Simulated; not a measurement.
CaH2O2: reading a single point

```
CELL_PARAMETERS angstrom
3.54335 0.00000 0.00000
-1.77167 3.06863 0.00000
0.00000 0.00000 4.84012
ATOMIC_POSITIONS crystal
Ca 0.00000 0.00000 0.00000
O 0.33330 0.66670 0.23410
O 0.66670 0.33330 0.76590
H 0.33330 0.66670 0.42480
H 0.66670 0.33330 0.57520
```

Method: PBE, no spin polarisation; PAW, plane waves to 420 eV, 8×8×5 Γ-centred mesh, gaussian occupations (width 0.295 eV), atoms fixed.

(1) Is it stable against the elements?

(2) Which element gives electrons and which takes them?

(3) Metal or insulator? Give the gap.

(4) Where is the largest force?

(5) What does the stress say?

Origin: a database entry at a rescaled volume. Caveats: forces this large suggest misplaced atoms in the database entry; atoms or cell far from equilibrium; wide smearing.

Answers

(1) -1.85 eV an atom against the elements' usual phases (free molecules for gases, crystals otherwise, with no correction for O₂ or N₂), so it is bound against them; other compounds may still compete. Relaxing would lower it.

(2) Bader charges in e: Ca +1.58, H +0.55, O -1.34. In the mean Ca gives up most and O takes most.

(3) The gap is 4.48 eV, direct at the points sampled.

(4) The largest is on H4 (and as large on other atoms): 2.67 eV/Å, components (0.00, 0.00, 2.67). It makes 180° with the line to a nearest neighbour, O2 at 0.92 Å, pointing away from it.

(5) The pressure is 9.0 GPa (compression positive), so with the atoms held at these fractions the cell would first expand; the forces are large, so a full relaxation may end otherwise. The principal stresses 4.4, 4.4, 18.2 GPa differ, so its shape would change too.

Run time: the run behind this (5 atoms in its input) took 55 s (wall time) on one thread (processor not recorded). Command: `dft run input.yaml --threads 1 --pin off --max-ram 2560MiB --backend cpu --events-out ev --progress --plain --runs-dir out`. The program was a development build.
